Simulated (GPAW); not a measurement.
SiO2:

```
Si O
1.0
     4.91656    0.00000    0.00000
    -2.45828    4.25786    0.00000
     0.00000    0.00000    5.43163
Si O
3 6
Direct
  0.46880 0.00000 0.66667
  0.53120 0.53120 0.00000
  0.00000 0.46880 0.33333
  0.73144 0.14454 0.45218
  0.85546 0.58690 0.11885
  0.41310 0.26856 0.78551
  0.26856 0.41310 0.21449
  0.58690 0.85546 0.88115
  0.14454 0.73144 0.54782
```

The cell comes from a database or a generator and needn't be the stable form of this composition.

Base run:

```yaml
Program: GPAW 26.7.0
Functional: PBE
Potentials_or_basis: GPAW PAW data sets (gpaw-data 1.2.1)
Cutoff: 800 eV
Basis: pw
k_mesh: 4 × 4 × 4
Occupations: fermi-dirac, width 0.05 eV
Spin: no spin polarisation
```

Its results: band gap on the k mesh 6.01 eV, indirect (least direct gap 6.30 eV); pressure 9.1 GPa; largest force 0.532 eV/Å.

The run is repeated on the same cell with these changes: functional from PBE to r2SCAN. What comes out?

Band gap on the k mesh 6.71 eV, indirect (least direct gap 6.99 eV); pressure 3.4 GPa; largest force 0.248 eV/Å.

r2SCAN gives the wider gap, since meta-GGAs in the generalised Kohn-Sham scheme recover part of the derivative discontinuity.

Caveats: the PAW data sets were made with another functional, which shifts forces and pressure a little (some runs).

Wall time of the runs with 9 atoms in the input: PBE band structure, 6.8 min; r2SCAN band structure, 19 min. They ran on one thread of Arm Neoverse V2. The times give a sense of scale, and aren't a controlled comparison. The hosts were shared with other jobs, which can slow a run.
